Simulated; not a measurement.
A plane-wave DFT run (scalar-relativistic PAW potentials unless the input names others): input and command.

```yaml
crystal:
  lattice:
    - [5.293864148, 0.0, 0.0]
    - [-2.646932074, 4.5846208363, 0.0]
    - [0.0, 0.0, 8.6814722735]
  atoms:
    - { symbol: Zr, position: [0.3333333333, 0.6666666667, 0.438199836], spin: 2.0 }
    - { symbol: Zr, position: [0.6666666667, 0.3333333333, 0.938199836] }
    - { symbol: Zr, position: [0.6666666667, 0.3333333333, 0.561800164] }
    - { symbol: Zr, position: [0.3333333333, 0.6666666667, 0.061800164] }
    - { symbol: Re, position: [0.6572103558, 0.8286051779, 0.75] }
    - { symbol: Re, position: [0.3427896442, 0.1713948221, 0.25] }
    - { symbol: Re, position: [0.8286051779, 0.1713948221, 0.25] }
    - { symbol: Re, position: [0.1713948221, 0.3427896442, 0.75] }
    - { symbol: Re, position: [0.1713948221, 0.8286051779, 0.75] }
    - { symbol: Re, position: [0.8286051779, 0.6572103558, 0.25] }
    - { symbol: Re, position: [0.0, 0.0, 0.5] }
    - { symbol: Re, position: [0.0, 0.0, 0.0] }
basis:
  ecutwfc: 420
kpoints:
  mp_grid: { grid: [12, 12, 6] }
hamiltonian:
  xc: pbe
scf:
  occupations: { method: gaussian, width: 0.1 }
  max_iter: 75
output:
  forces: true
  eigenvalues: true
  stress: true
```

```bash
dft run input.yaml --threads 1 --pin off --max-ram 2560MiB --backend cpu --events-out ev --progress --plain --runs-dir out
```

Task: What will the program do with this input?

Result: The program refuses it, because of a moment without spin polarisation (crystal.atoms[0].spin: not typed → 2.0). Without that key it is accepted.

Abridged log:
```
Error: inconsistent input (magnetization.spin_polarized): false but per-atom `spin:`, `per_species`, `initial_magnetization`, `magnetic_field`, or `spin_locking` is set
```